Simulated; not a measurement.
A run on GeSe₂ that went wrong

The input below was meant for crystalline GeSe₂, with PBE, plane waves and PAW.

```yaml
crystal:
  lattice:
    - [-2.9683150457, 2.9683150457, 4.7856540259]
    - [2.9683150457, -2.9683150457, 4.7856540259]
    - [2.9683150457, 2.9683150457, -4.7856540259]
  atoms:
    - { symbol: Ge, position: [0.75, 0.25, 0.5] }
    - { symbol: Ge, position: [0.0, 0.0, 0.0] }
    - { symbol: Se, position: [0.63704322, 0.625, 0.51204322] }
    - { symbol: Se, position: [0.375, 0.88704322, 0.01204322] }
    - { symbol: Se, position: [0.875, 0.36295678, 0.98795678] }
    - { symbol: Se, position: [0.11295678, 0.125, 0.48795678] }
basis:
  ecutwfc: 420
kpoints:
  mp_grid: { grid: [6, 6, 6] }
hamiltonian:
  xc: scan2
scf:
  occupations: { method: gaussian, width: 0.02 }
output:
  forces: true
  stress: true
  eigenvalues: true
```

Command:

```bash
dft run input.yaml --threads 1 --pin off --max-ram 2560MiB --backend cpu --events-out ev --progress --plain --runs-dir out
```

The program printed:

```text
Error: YAML parse error: error: line 18 column 7: hamiltonian.xc: unknown variant `scan2`, expected one of `lda`, `lda-pw`, `pw92`, `pbe`, `pbesol`, `rpbe`, `revpbe`, `blyp`, `pbe0`, `revpbe0`, `b3lyp`, `b3lyp5`, `hse06`, `wpbeh`, `hiss`, `lc_wpbe`, `cam_b3lyp`, `hf`, `r2scan`, `r2scanh`, `r2scan0`, `r2scan50`
  --> <input>:18:7
   |
16 |   mp_grid: { grid: [6, 6, 6] }
17 | hamiltonian:
18 |   xc: scan2
   |       ^ hamiltonian.xc: unknown variant `scan2`, expected one of `lda`, `lda-pw`, `pw92`, `pbe`, `pbesol`, `rpbe`, `revpbe`, `blyp`, `pbe0`, `revpbe0`, `b3lyp`, `b3lyp5`, `hse06`, `wpbeh`, `hiss`, `lc_wpbe`, `cam_b3lyp`, `hf`, `r2scan`, `r2scanh`, `r2scan0`, `r2scan50`
19 | scf:
20 |   occupations: { method: gaussian, width: 0.02 }
   |
```

Question: Why did this happen?

Answer: The fault is a functional's name that the program doesn't know. The name isn't in the program's list. The cure is a listed name.

Mended input, as a difference:

```diff
 hamiltonian:
-  xc: scan2
+  xc: pbe
```

Result of the mended run: a largest force of 0.293 eV/Å, a pressure of 2.07 GPa.

The mended run took 29 s on 1 thread of Arm Neoverse V2 (shared host), peak memory 0.5 GiB.

This form isn't the usual stable structure of the compound.